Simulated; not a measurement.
# Ta2O5 (P2/m): relaxation of the atoms with PBE

Aim: the relaxation of the atoms of Ta2O5 with PBE.

Everything below comes from runs of the program. Logs are shortened: lines on timing, memory, paths and dates and some standing lists are left out, and cuts for length are marked.

## Step 1: The cell of the first run

Symmetry: P2/m, No. 10, monoclinic system. The conventional cell has a = 3.841 Å, b = 3.863 Å, c = 6.841 Å, α = 90.00°, β = 105.42°, γ = 90.00°. Around Ta (site symmetry m) lie 5 O at 1.92 to 2.00 Å. Around O (site symmetry 2/m) lie 2 Ta at 1.92 Å. Around O (site symmetry m) lie 3 Ta at 1.98 to 2.23 Å. O (site symmetry m) is surrounded by 2 Ta at 1.93 Å.

The cell comes from a database or a generator and needn't be the stable form of this composition.

## Step 2: Relaxation of the atoms, PBE (strained by +1 %)

input.yaml reads:

```yaml
crystal:
  lattice:
    - [3.8414080139, 0.0, 0.0]
    - [0.0, 3.86271575, 0.0]
    - [-1.8189421445, 0.0, 6.5942490143]
  atoms:
    - { symbol: Ta, position: [0.35046927, 0.0, 0.20868547] }
    - { symbol: Ta, position: [0.64953073, 0.0, 0.79131453] }
    - { symbol: O, position: [0.5, 0.0, 0.5] }
    - { symbol: O, position: [0.81023943, 0.0, 0.12937875] }
    - { symbol: O, position: [0.18976057, 0.0, 0.87062125] }
    - { symbol: O, position: [0.3378757, 0.5, 0.20167071] }
    - { symbol: O, position: [0.6621243, 0.5, 0.79832929] }
hamiltonian:
  xc: pbe
  pseudopotentials: { kind: paw }
kpoints:
  mp_grid: { grid: [5, 5, 3] }
scf:
  occupations: { method: fermi_dirac, width: 0.05 }
output:
  forces: true
  stress: true
  eigenvalues: true
relax:
  f_tol: 0.01
  max_steps: 40
```

Potentials or basis: built-in PAW.

On the command line:

```
$ dft run input.yaml --threads 4 --pin off --max-ram 11264MiB --backend cpu --events-out ev --progress --plain --runs-dir out
```

The program printed:

```text
Warning: output.stress: scf.convergence.dr2_threshold = 1e-7 eV (the SCF's general default) is looser than the 7e-10 eV advised for a printed stress (1e-10 eV for each atom of the cell: 7). What an SCF threshold leaves in a stress goes as its square root, and in the free energy as the threshold itself, and one threshold admits the most on a small cell: of the crystals measured, under no hybrid functional and no lock of the moments, on runs that ended without the residual-converged pass, on stresses that held no estimate of that error, the worst erred by over 100 MPa in a component at 1e-7 eV an atom and by under 5 at 1e-10. Every solve of this run answers to scf.convergence.dr2_threshold, and the tensor of one is reported: a single SCF on the reported geometry and on this run's grids (its basis.xc_grid and basis.ecutrho_ratio typed), with scf.convergence.dr2_threshold at 7e-10 eV or tighter, prints it and tightens no other solve. Else set scf.convergence.dr2_threshold to 7e-10 eV or tighter. The threshold is an SCF's pass mark: one that does not reach it within its budget of iterations ends unconverged, or closes short of it on a stop that the run arms, and scf.convergence.dr2_threshold's page says what that costs each kind of run
Warning: RAYON_NUM_THREADS=4 ignored (pool sized by the plan → 4); use --threads N
Engine: dft, aarch64-unknown-linux-gnu
Pseudopotentials: kind: paw
Pseudopotential: Ta, paw, valence charge 13, recommended cutoff 420 eV (normal), Ta.paw
Pseudopotential: O, paw, valence charge 6, recommended cutoff 420 eV (normal), O.paw
Functional definition: PBE
  parameter kappa = 0.804
  parameter beta = 0.06672455060314922
  exchange = pbe_x(kappa = kappa, mu = beta*pi^2/3)
  correlation = pbe_c(beta = beta)
Crystal: 7 atoms, lattice volume = 97.847 Å³
Basis set: ecut = 420 eV, 1951 PW (Γ), exchange–correlation on 54×54×96 points (8 copies of the dense FFT grid, shifted against one another)
Bands: 35, of which v1, the nominal top of the filled ones, is band 28 counted from 1 (27 counted from 0)
Symmetry: 4 space group operations
Space group: P2/m (ITA 10), of the structure as read, at distance tolerance 4.6e-5 Å
k-points: 24 of 75
Non-local potential: Ta, projectors of the file, l = 0: 3, l = 1: 2, l = 2: 2, l = 3: 1
Non-local potential: O, projectors of the file, l = 0: 2, l = 1: 2, l = 2: 1
PAW form: soft (Blöchl's): semilocal exchange-correlation on the pseudo side does not see the compensation charge
PAW one-centre angular grid: Ta, 590 points (default); XC on 64 Gauss nodes
PAW one-centre angular grid: O, 110 points (default); XC on 64 Gauss nodes
Initial density: superposition of atomic densities (neutral atoms: chi_scale 0, normalization atom), corrected by the library's trained network
Initial wavefunctions: pseudopotential atomic-orbital guess
Functional: x = pbe(κ = 0.804, μ = 0.2195149727645171), c = pbe(β = 0.06672455060314922)
SCF iter   1: F=—  HF=-22709.183709 eV  |F-HF|=—  |Δ(HF+E_count)|=         —  Δρ=3.53e-3  dr2=7.64e-3  ethr=1.77e-3  ⟨swp⟩=5.8  Hψ=3516  notcnv=0
preconditioner: auto → Resta (q_TF=auto, 2.486 Å⁻¹)  ε∞=5.4  [insulator: Δε(μ)=2.382 eV  Ē_g=11.357 eV  σ=0.050 eV  W_gap=1.00  n_scr=26 (ndim 8)  ℏωp=23.7 eV  f_vac=0.159  D(μ)=0.00/eV (n_scr^D=0)  ε∞_Penn≈5.4]
SCF iter   2: F=—  HF=-22709.183605 eV  |F-HF|=—  |Δ(HF+E_count)|=   1.04e-4  Δρ=1.52e-3  dr2=1.27e-3  ethr=1.36e-5  ⟨swp⟩=2.0  Hψ=1442  notcnv=0  defer=5
SCF iter   3: F=—  HF=-22709.183000 eV  |F-HF|=—  |Δ(HF+E_count)|=   6.05e-4  Δρ=7.90e-4  dr2=3.52e-4  ethr=2.27e-6  ⟨swp⟩=2.1  Hψ=1158  notcnv=0  defer=5
SCF iter   4: F=—  HF=-22709.183198 eV  |F-HF|=—  |Δ(HF+E_count)|=   1.98e-4  Δρ=1.18e-4  dr2=9.46e-6  ethr=6.29e-7  ⟨swp⟩=2.9  Hψ=1489  notcnv=0  defer=5
[... 54 lines left out ...]
  E_band       = -553.099618
  E_kinetic    = 1600.128837
  E_local      = -4426.706506  (includes V_loc(G=0)·N_el)
  E_nonlocal   = 268.495457
  E_hartree    = 1642.360596
  E_xc         = -802.518014
  E_vxc        = -874.153897  (∫ρ·V_xc dr)
  E_paw        = -17584.632766  (= ΣΔE_a)
  E_vpaw       = -405.596999  (= ΣTr[D̂ρ^β])
  E_aug_tail   = 0.012427  (compensation charges beyond the density's cutoff)
  E_ewald      = -3406.327176
  E_smearing   = -0.000000  (= −TS)
  E_closure    = -0.000000  (closes the sum)
  Σ components = -22709.187146   (vs F -22709.187146, Δ=0.00e0)
--- Forces (eV/Å), atoms counted from 1 ---
  atom   1  Ta    -0.00498745    -0.00000000     0.00104094
  atom   2  Ta     0.00498745     0.00000000    -0.00104094
  atom   3  O      0.00000000     0.00000000     0.00000000
  atom   4  O      0.00540894    -0.00000000     0.00274696
  atom   5  O     -0.00540894     0.00000000    -0.00274696
  atom   6  O      0.00201119     0.00000000     0.00352036
  atom   7  O     -0.00201119    -0.00000000    -0.00352036
  max |Σ_I F_I| component: 1.73e-18 eV/Å
--- Stress (GPa, compression-positive) ---
        1.918984       0.000000       0.008814
        0.000000       4.034345      -0.000000
        0.008814      -0.000000       0.196502
  P = ⅓ Tr σ = 2.0499 GPa (20.499 kbar)
--- Band table (eV; the first three rows and the last of 24) ---
  k-point 0: bands = ["-60.8355", "-60.8286", "-27.5952", "-27.4211", "-27.3740", "-27.3692", "-27.2558", "-27.2379", "-11.4127", "-10.6256", "-10.0715", "-10.0118", "-9.9816", "1.9936", "1.9937", "2.0969", "3.8037", "3.8089", "4.4527", "4.5622", "4.8895", "5.2377", "5.4881", "5.9077", "6.0403", "6.1189", "6.3118", "6.3458", "9.3343", "9.6728", "9.7713", "11.3301", "11.4073", "12.2374", "12.8458"]
  k-point 1: bands = ["-60.8352", "-60.8288", "-27.5492", "-27.4254", "-27.4182", "-27.3689", "-27.2536", "-27.2401", "-11.2939", "-10.6294", "-10.2296", "-10.0557", "-9.9017", "1.1832", "1.9567", "3.1286", "3.9014", "4.1739", "4.2923", "4.3632", "4.7103", "5.2932", "5.6596", "5.9527", "6.0209", "6.0441", "6.1861", "6.2404", "9.3018", "9.7058", "9.7716", "11.2722", "11.4591", "12.8031", "12.8445"]
  k-point 2: bands = ["-60.8353", "-60.8284", "-27.5932", "-27.4193", "-27.3723", "-27.3675", "-27.2985", "-27.2797", "-11.3538", "-10.5956", "-9.9884", "-9.6521", "-9.5748", "2.0026", "2.0158", "2.1277", "3.0149", "3.6705", "3.8149", "3.9624", "4.5727", "4.8521", "5.0474", "5.3056", "5.3095", "5.6411", "5.7534", "6.1644", "10.4453", "10.7789", "10.8442", "11.4508", "11.8754", "12.6618", "12.8589"]
  k-point 23: bands = ["-60.8317", "-60.8295", "-27.5802", "-27.5390", "-27.4362", "-27.3817", "-27.3555", "-27.3479", "-10.4805", "-9.9883", "-9.7930", "-8.7710", "-8.7227", "0.9229", "1.6412", "1.7064", "1.9948", "2.0773", "2.1740", "2.4458", "2.8846", "3.2926", "4.1875", "4.6149", "4.9509", "6.1824", "6.7516", "6.8669", "10.1490", "11.7938", "12.2766", "12.7610", "13.0956", "13.3952", "14.0636"]
--- Relaxed structure (6 steps of the walk, 6 accepted, 0 SCFs on fresh bases) ---
  F+E_penalty+E_count = -22709.18714555 eV   max|allowed force component| = 5.409e-3 eV/Å
  atoms:
    - { symbol: Ta, position: [0.35355300395052214, 3.739460917595158e-35, 0.21002114339351052] }
    - { symbol: Ta, position: [0.6464469960494779, -3.739460917595158e-35, 0.7899788566064895] }
    - { symbol: O, position: [0.5, -2.90344588697154e-55, 0.5] }
    - { symbol: O, position: [0.8100328586019306, 4.985947890126877e-35, 0.12897259523941332] }
    - { symbol: O, position: [0.18996714139806942, -4.985947890126877e-35, 0.8710274047605868] }
    - { symbol: O, position: [0.33578729825164494, 0.5, 0.20344403642242095] }
    - { symbol: O, position: [0.664212701748355, 0.5, 0.796555963577579] }
```

It took 7.2 s on 4 threads of Arm Neoverse V1, shared host; peak memory 0.37 GiB.

What came out:

- Free energy: -22709.1871 eV
- Energy gained by relaxing: 0.6 meV/atom
- Ionic steps: 6
- Pressure after relaxing: 2.0 GPa
- Largest force after relaxing: 0.006 eV/Å
- Band gap on the k mesh: 2.43 eV, indirect (least direct gap 2.99 eV)

Forces on the atoms (eV/Å):
```
Ta  -0.005  0.000  0.001
Ta   0.005  0.000 -0.001
O    0.000  0.000  0.000
O    0.005  0.000  0.003
O   -0.005  0.000 -0.003
O    0.002  0.000  0.004
O   -0.002  0.000 -0.004
```

Stress tensor (GPa, compression positive):
```
1.92 0.00 0.01
0.00 4.03 0.00
0.01 0.00 0.20
```

The path:
```
step  energy change (eV)  largest force (eV/Å)
   1              0.0000                0.3716
   2             -0.0035                0.0624
   3             -0.0036                0.0344
   4             -0.0038                0.0361
   5             -0.0039                0.0061
   6             -0.0039                0.0061
```

Final structure:
```xyz
7
Lattice="3.8414 0.0000 0.0000 0.0000 3.8627 0.0000 -1.8189 0.0000 6.5942" Properties=species:S:1:pos:R:3 pbc="T T T"
Ta    0.9761    0.0000    1.3849
Ta    1.0463    0.0000    5.2093
O     1.0112    0.0000    3.2971
O     2.8771    0.0000    0.8505
O    -0.8546    0.0000    5.7438
O     0.9198    1.9314    1.3416
O     1.1026    1.9314    5.2527
```

Levels at points of the mesh, in eV from the valence-band top:
```
           k point  band 24  band 25  band 26  band 27  band 28  band 29  band 30  band 31  band 32  band 33
(0.00, 0.00, 0.00)    -0.96    -0.83    -0.75    -0.56    -0.52     2.47     2.81     2.90     4.46     4.54
```

Caveat: odd divisions of the mesh miss points on the zone boundary, where band edges often lie, so the gap on the mesh can be too wide; the pressure holds a Pulay correction of +0.6 GPa for the finite cutoff; spin-orbit coupling is left out, which moves the levels of the heavy elements; the thresholds are loose for stress.
